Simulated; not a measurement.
# Band structure of CsH

```xyz
2
Lattice="0.0000 3.1880 3.1880 3.1880 0.0000 3.1880 3.1880 3.1880 0.0000" Properties=species:S:1:pos:R:3 pbc="T T T"
Cs    0.0000    0.0000    0.0000
H     3.1880    3.1880    3.1880
```

Atom numbers follow the list: Cs1, H2.

The conventional cell has a = 6.376 Å, b = 6.376 Å, c = 6.376 Å, α = 90.00°, β = 90.00°, γ = 90.00°. Cs (atom 1) has 6 H at 3.19 Å as nearest neighbours. H (atom 2) is surrounded by 6 Cs at 3.19 Å.

The cell is COD entry 9008622, as deposited and not checked against the literature; nothing was relaxed.

The calculation used an electronic-structure code, DFT, PBE, all-electron LAPW, Dirac equation with spin-orbit coupling.

Settings: a Γ-centred 8×8×8 k mesh, Fermi–Dirac smearing of 0.02 eV, basis error target 0.5 meV/atom, no spin polarisation.

Points in fractions of the reciprocal vectors of this cell: Γ (0, 0, 0), X (0.5, 0, 0.5), U (0.625, 0.25, 0.625), K (0.375, 0.375, 0.75), L (0.5, 0.5, 0.5), W (0.5, 0.25, 0.75). The path joins them by straight lines in the order Γ–X–U–K–Γ–L–W–X; legs that retrace an earlier one aren't tabulated. Energies are in eV from the top of the valence band.

**Question.** Metal or insulator at this level of theory?

**Answer.** An insulator or semiconductor: gap 2.33 eV, direct at L (0.5, 0.5, 0.5).

**Question.** Tabulate bands 24 to 29, counted from the lowest band of the run, along the path.

**Answer.** 
```json
{"k (1/Å)": "0.00", "point": "Γ", "band 24": "-7.35", "band 25": "-1.69", "band 26": "-1.69", "band 27": "5.22", "band 28": "5.22", "band 29": "5.22"}
{"k (1/Å)": "0.20", "point": "", "band 24": "-7.38", "band 25": "-1.49", "band 26": "-1.49", "band 27": "4.89", "band 28": "4.89", "band 29": "5.34"}
{"k (1/Å)": "0.39", "point": "", "band 24": "-7.46", "band 25": "-1.10", "band 26": "-1.10", "band 27": "4.25", "band 28": "4.25", "band 29": "4.53"}
{"k (1/Å)": "0.59", "point": "", "band 24": "-7.55", "band 25": "-0.93", "band 26": "-0.93", "band 27": "3.69", "band 28": "3.69", "band 29": "4.44"}
{"k (1/Å)": "0.79", "point": "", "band 24": "-7.62", "band 25": "-1.05", "band 26": "-1.05", "band 27": "3.33", "band 28": "3.33", "band 29": "5.14"}
{"k (1/Å)": "0.99", "point": "X", "band 24": "-7.65", "band 25": "-1.14", "band 26": "-1.14", "band 27": "3.21", "band 28": "3.21", "band 29": "5.67"}
{"k (1/Å)": "1.06", "point": "", "band 24": "-7.65", "band 25": "-1.12", "band 26": "-1.12", "band 27": "3.23", "band 28": "3.23", "band 29": "5.62"}
{"k (1/Å)": "1.12", "point": "", "band 24": "-7.66", "band 25": "-1.07", "band 26": "-1.07", "band 27": "3.29", "band 28": "3.29", "band 29": "5.50"}
{"k (1/Å)": "1.19", "point": "", "band 24": "-7.68", "band 25": "-0.98", "band 26": "-0.98", "band 27": "3.38", "band 28": "3.38", "band 29": "5.31"}
{"k (1/Å)": "1.26", "point": "", "band 24": "-7.69", "band 25": "-0.87", "band 26": "-0.87", "band 27": "3.46", "band 28": "3.46", "band 29": "5.11"}
{"k (1/Å)": "1.33", "point": "U", "band 24": "-7.69", "band 25": "-0.75", "band 26": "-0.75", "band 27": "3.50", "band 28": "3.50", "band 29": "4.90"}
{"k (1/Å)": "1.45", "point": "", "band 24": "-7.69", "band 25": "-0.69", "band 26": "-0.69", "band 27": "3.57", "band 28": "3.57", "band 29": "4.69"}
{"k (1/Å)": "1.58", "point": "", "band 24": "-7.70", "band 25": "-0.63", "band 26": "-0.63", "band 27": "3.74", "band 28": "3.74", "band 29": "4.40"}
{"k (1/Å)": "1.70", "point": "", "band 24": "-7.70", "band 25": "-0.63", "band 26": "-0.63", "band 27": "3.74", "band 28": "3.74", "band 29": "4.40"}
{"k (1/Å)": "1.82", "point": "", "band 24": "-7.69", "band 25": "-0.69", "band 26": "-0.69", "band 27": "3.57", "band 28": "3.57", "band 29": "4.69"}
{"k (1/Å)": "1.94", "point": "K", "band 24": "-7.69", "band 25": "-0.75", "band 26": "-0.75", "band 27": "3.50", "band 28": "3.50", "band 29": "4.90"}
{"k (1/Å)": "2.15", "point": "", "band 24": "-7.62", "band 25": "-0.44", "band 26": "-0.44", "band 27": "3.34", "band 28": "3.34", "band 29": "4.38"}
{"k (1/Å)": "2.36", "point": "", "band 24": "-7.52", "band 25": "-0.49", "band 26": "-0.49", "band 27": "3.41", "band 28": "3.41", "band 29": "4.18"}
{"k (1/Å)": "2.56", "point": "", "band 24": "-7.43", "band 25": "-0.95", "band 26": "-0.95", "band 27": "4.12", "band 28": "4.12", "band 29": "4.38"}
{"k (1/Å)": "2.77", "point": "", "band 24": "-7.37", "band 25": "-1.47", "band 26": "-1.47", "band 27": "4.88", "band 28": "4.88", "band 29": "5.07"}
{"k (1/Å)": "2.98", "point": "Γ", "band 24": "-7.35", "band 25": "-1.69", "band 26": "-1.69", "band 27": "5.22", "band 28": "5.22", "band 29": "5.22"}
{"k (1/Å)": "3.15", "point": "", "band 24": "-7.36", "band 25": "-1.54", "band 26": "-1.54", "band 27": "4.91", "band 28": "4.91", "band 29": "5.29"}
{"k (1/Å)": "3.32", "point": "", "band 24": "-7.39", "band 25": "-1.14", "band 26": "-1.14", "band 27": "4.09", "band 28": "4.09", "band 29": "5.33"}
{"k (1/Å)": "3.49", "point": "", "band 24": "-7.42", "band 25": "-0.64", "band 26": "-0.64", "band 27": "3.24", "band 28": "3.24", "band 29": "5.10"}
{"k (1/Å)": "3.67", "point": "", "band 24": "-7.44", "band 25": "-0.20", "band 26": "-0.20", "band 27": "2.59", "band 28": "2.59", "band 29": "4.86"}
{"k (1/Å)": "3.84", "point": "L", "band 24": "-7.45", "band 25": "0.00", "band 26": "0.00", "band 27": "2.33", "band 28": "2.33", "band 29": "4.77"}
{"k (1/Å)": "3.98", "point": "", "band 24": "-7.48", "band 25": "-0.08", "band 26": "-0.08", "band 27": "2.47", "band 28": "2.47", "band 29": "4.76"}
{"k (1/Å)": "4.11", "point": "", "band 24": "-7.55", "band 25": "-0.27", "band 26": "-0.27", "band 27": "2.85", "band 28": "2.85", "band 29": "4.64"}
{"k (1/Å)": "4.25", "point": "", "band 24": "-7.64", "band 25": "-0.49", "band 26": "-0.49", "band 27": "3.38", "band 28": "3.38", "band 29": "4.46"}
{"k (1/Å)": "4.39", "point": "", "band 24": "-7.72", "band 25": "-0.66", "band 26": "-0.66", "band 27": "3.92", "band 28": "3.92", "band 29": "4.31"}
{"k (1/Å)": "4.53", "point": "W", "band 24": "-7.76", "band 25": "-0.72", "band 26": "-0.72", "band 27": "4.17", "band 28": "4.17", "band 29": "4.30"}
{"k (1/Å)": "4.63", "point": "", "band 24": "-7.75", "band 25": "-0.76", "band 26": "-0.76", "band 27": "3.89", "band 28": "3.89", "band 29": "4.62"}
{"k (1/Å)": "4.73", "point": "", "band 24": "-7.72", "band 25": "-0.87", "band 26": "-0.87", "band 27": "3.61", "band 28": "3.61", "band 29": "4.99"}
{"k (1/Å)": "4.83", "point": "", "band 24": "-7.68", "band 25": "-1.00", "band 26": "-1.00", "band 27": "3.39", "band 28": "3.39", "band 29": "5.33"}
{"k (1/Å)": "4.93", "point": "", "band 24": "-7.66", "band 25": "-1.10", "band 26": "-1.10", "band 27": "3.26", "band 28": "3.26", "band 29": "5.58"}
{"k (1/Å)": "5.03", "point": "X", "band 24": "-7.65", "band 25": "-1.14", "band 26": "-1.14", "band 27": "3.21", "band 28": "3.21", "band 29": "5.67"}
```

Kohn–Sham gaps of semilocal functionals usually fall short of measured ones.

Timing: the run behind this (2 atoms in its input) needed 14 s on one thread (processor not recorded). The program was a development build.
